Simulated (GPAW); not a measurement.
Wanted: an ASE script for a GPAW 26.7.0 run.

```
Task                : relaxation of cell and atoms
Functional          : PBEsol
Potentials or basis : PAW data sets generated in the run's folder for this functional
Cutoff              : 600 eV
Basis               : pw
k mesh              : 8 × 8 × 3
Occupations         : fermi-dirac, width 0.05 eV
Spin                : no spin polarisation
Maxiter             : 150
Optimizer           : BFGS
Fmax                : 0.02 eV/Å
Max steps           : 60
Convergence         : density=1e-05 forces=0.0001
```

The system is Al3Cu.

```
Cu Al
1.0
     2.77841    0.00000    0.00000
     0.00000    2.77841    0.00000
     0.00000    0.00000    7.51340
Cu Al
1 3
Direct
  0.00000 0.00000 0.00000
  0.50000 0.50000 0.77388
  0.50000 0.50000 0.22612
  0.00000 0.00000 0.50000
```

The cell comes from a database or a generator and needn't be the stable form of this composition.

These files were run (other wordings do the same):

run.py

```python
from ase import Atoms
from ase.filters import FrechetCellFilter
from ase.io import write
from ase.optimize import BFGS
from gpaw import GPAW, PW, setup_paths

setup_paths.insert(0, '.')

atoms = Atoms(['Cu', 'Al', 'Al', 'Al'],
              cell=[[2.7784054294, 0.0, 0.0],
                    [0.0, 2.7784054294, 0.0],
                    [0.0, 0.0, 7.51340341]],
              scaled_positions=[[0.0, 0.0, 0.0],
                                [0.5, 0.5, 0.77388449],
                                [0.5, 0.5, 0.22611551],
                                [0.0, 0.0, 0.5]],
              pbc=True)

calc = GPAW(mode=PW(600),
            xc='PBEsol',
            kpts={'size': (8, 8, 3), 'gamma': True},
            occupations={'name': 'fermi-dirac', 'width': 0.05},
            nbands=22,
            convergence={'density': 1e-05, 'forces': 0.0001},
            maxiter=150,
            txt='gpaw.txt')
atoms.calc = calc
opt = BFGS(FrechetCellFilter(atoms), trajectory='relax.traj', logfile='-')
done = opt.run(fmax=0.02, steps=60)
calc.write('gs.gpw')
write('result.traj', atoms)
print('Converged:', done)
print('Cell:', atoms.cell.cellpar().round(4))
print('Volume:', round(atoms.get_volume(), 4))
print(atoms.get_scaled_positions().round(5))
```

Potentials or basis: PAW data sets generated in the run's folder for this functional, pw.

Launch:

```bash
$ gpaw-setup -f PBEsol Al Cu
$ OMP_NUM_THREADS=1 python run.py
```

It gave:

| Property | Result |
| --- | --- |
| Relaxed volume | 14.75 Å³/atom |
| Relaxed cell | a = 2.809 Å, b = 2.809 Å, c = 7.475 Å, α = 90.00°, β = 90.00°, γ = 90.00° |
| Space group after relaxing (to 0.05 Å) | P4/mmm (No. 123) |
| Energy gained by relaxing | 4.0 meV/atom |
| Ionic steps | 7 |
| Pressure after relaxing | 0.2 GPa |
| Largest force after relaxing | 0.014 eV/Å |
| Band gap on the k mesh | none (metal or under the smearing width) |

Caveat: with this Cu data set, volumes or pressures lay over 1.5 % or 2 GPa off other programs in two to four cells of ten; the real-space grid changes only in steps as the cell moves.

It took 110 s on 1 thread of Arm Neoverse V2, on a shared host, peak memory 0.28 GiB.
